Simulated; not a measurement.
# Band topology of CsAu with spin–orbit coupling, calculated with an electronic-structure code

Space group Pm-3m (No. 221), 2 atoms in the cell of the first input below: a = 4.258 Å, b = 4.258 Å, c = 4.258 Å, α = 90.00°, β = 90.00°, γ = 90.00°.

The structure is a measured one, not always of the ambient phase, taken without relaxation (pressure -0.9 GPa with this functional, without spin–orbit coupling). Functional: PBEsol.

Input:

```yaml
crystal:
  lattice:
    - [4.2579992368, 0.0, 0.0]
    - [0.0, 4.2579992368, 0.0]
    - [0.0, 0.0, 4.2579992368]
  atoms:
    - { symbol: Cs, position: [0.5, 0.5, 0.5] }
    - { symbol: Au, position: [0.0, 0.0, 0.0] }
basis:
  ecutwfc: 420
  ecutrho_ratio: 4
kpoints:
  mp_grid: { grid: [4, 4, 4] }
hamiltonian:
  xc: pbesol
scf:
  occupations: { method: gaussian, width: 0.05 }
output:
  forces: true
  stress: true
  eigenvalues: true
  populations: true
  topological_invariants: true
magnetization:
  noncollinear: true
  spin_orbit: true
```

```bash
dft run input.yaml --threads 4 --pin off --max-ram 9216MiB --backend cpu --events-out ev --progress --plain --runs-dir out
```

Time: 3.4 s on 4 threads of AMD EPYC 9R45 96-Core Processor (Zen 5) (shared host), peak memory 0.81 GiB.

Without spin–orbit coupling the gap on a 8×8×8 mesh is 0.89 eV. With it, in a separate run (self-consistent on 6×6×6, bands on 12×12×12), a gap of 0.86 eV parts the filled from the empty bands (a gap on a mesh is an upper bound, as the edges may lie between its points, so gaps on unlike meshes don't measure the coupling's effect alone). The indices are those of the lowest 28 bands, and their direct separation from the next band is open.

Odd-parity bands among them at the eight time-reversal-invariant momenta (inversion centre at 0.000 0.000 0.000):

```
          k  odd bands
0.0 0.0 0.0         12
0.0 0.0 0.5          8
0.0 0.5 0.0          8
0.0 0.5 0.5         12
0.5 0.0 0.0          8
0.5 0.0 0.5         12
0.5 0.5 0.0         12
0.5 0.5 0.5          8
```

Question: What are the Z2 indices by the rule of Fu and Kane?

Answer: Each Kramers pair counts once, so δ = (−1)^(odd bands / 2): +, +, +, +, +, +, +, +. The product of all eight gives ν0, the products over the planes k_i = 1/2 the weak indices: (0;000). The Wilson-loop planes give (0;000).

Question: The cell is scaled in volume by 0.96 and 1.05 with the atoms carried along. Do the indices change?

Answer: No.

```
volume ratio  pressure with spin–orbit coupling (GPa)  smallest direct separation sampled (eV)               at k  separation       Z2
        0.96                                     -0.4                                    1.010  -0.50 -0.50 -0.50        open  (0;000)
        1.00                                     -0.9                                    1.141  -0.50 -0.50 -0.50        open  (0;000)
        1.05                                     -1.3                                    1.288  -0.50 -0.50 -0.50        open  (0;000)
```

Caveats: Kohn–Sham gaps are too small; Z2 indices don't see topology that rests on crystal symmetry, and an even number of inversions cancels.

CsAu comes out as a trivial insulator in the Z2 sense, despite its two heavy elements. The alternation between 12 and 8 odd bands is no sign of band inversion. It is what closed-shell Cs⁺ and Au⁻ ions give: with the inversion centre on gold, the Bloch phase at the caesium site exchanges the parities of the filled Cs s and p states at half of the momenta, while those of the gold states stay fixed. The occupied bands thus have the parities of an ionic atomic limit, in line with the auride picture of a filled Au 6s shell.

The smallest sampled direct separation grows with volume, from 1.010 to 1.288 eV. Probably the Au 6s band, antibonding between neighbouring gold sites at the zone corner, is pushed up less as their overlap falls. Expansion therefore leads away from an inversion there. Pressure is still negative in the smallest cell, so the scan doesn't reach this functional's equilibrium volume, let alone test the indices under true compression.
